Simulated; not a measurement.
Set up this calculation, as the native input.

- Task: single point
- Functional: PBE
- Potentials or basis: all-electron LAPW, scalar-relativistic
- Cutoff: 271 eV (chosen from the basis error)
- Basis error allowed: 0.001 eV/atom
- k mesh: 10 × 10 × 6
- Occupations: fermi-dirac, width 0.05 eV
- Spin: no spin polarisation

TiMo:

```
Mo Ti
1.0
     1.59357   -2.36042    0.00000
     1.59357    2.36042    0.00000
     0.00000    0.00000    4.25072
Mo Ti
1 1
Direct
  0.00842 0.00481 0.00563
  0.50073 0.49163 0.49888
```

The cell comes from a database or a generator and needn't be the stable form of this composition.

The cell isn't the ideal one: atoms moved at random, drawn with an rms of 0.05 Å.

One way to write it, as run:

input.yaml

```yaml
crystal:
  lattice:
    - [1.593572, -2.3604228448, 0.0]
    - [1.593572, 2.3604228448, 0.0]
    - [0.0, 0.0, 4.2507215034]
  atoms:
    - { symbol: Mo, position: [0.00842, 0.004807, 0.005631] }
    - { symbol: Ti, position: [0.50073, 0.49163, 0.498879] }
kpoints:
  mp_grid: { grid: [10, 10, 6] }
scf:
  occupations: { method: fermi_dirac, width: 0.05 }
hamiltonian:
  xc: pbe
  pseudopotentials: { kind: all_electron, lapw: { basis_error: 0.001 } }
output:
  forces: true
  stress: true
  eigenvalues: true
  populations: true
```

Potentials or basis: all-electron LAPW, scalar-relativistic.

Run with:

```bash
$ dft run input.yaml --threads 1 --pin off --max-ram 3072MiB --backend cpu --events-out ev --progress --plain --runs-dir out
```

Results of the run:

```json
{"Pressure": "-0.2 GPa", "Largest force": "0.264 eV/Å", "Band gap on the k mesh": "none (metal or under the smearing width)", "Loewdin charges": "Mo -0.23; Ti +0.38 e"}
```

Caveat: the atomic charges don't sum to the cell's charge.

Wall time 3.8 min on 1 thread of Arm Neoverse N1, on a shared host, peak memory 0.74 GiB.
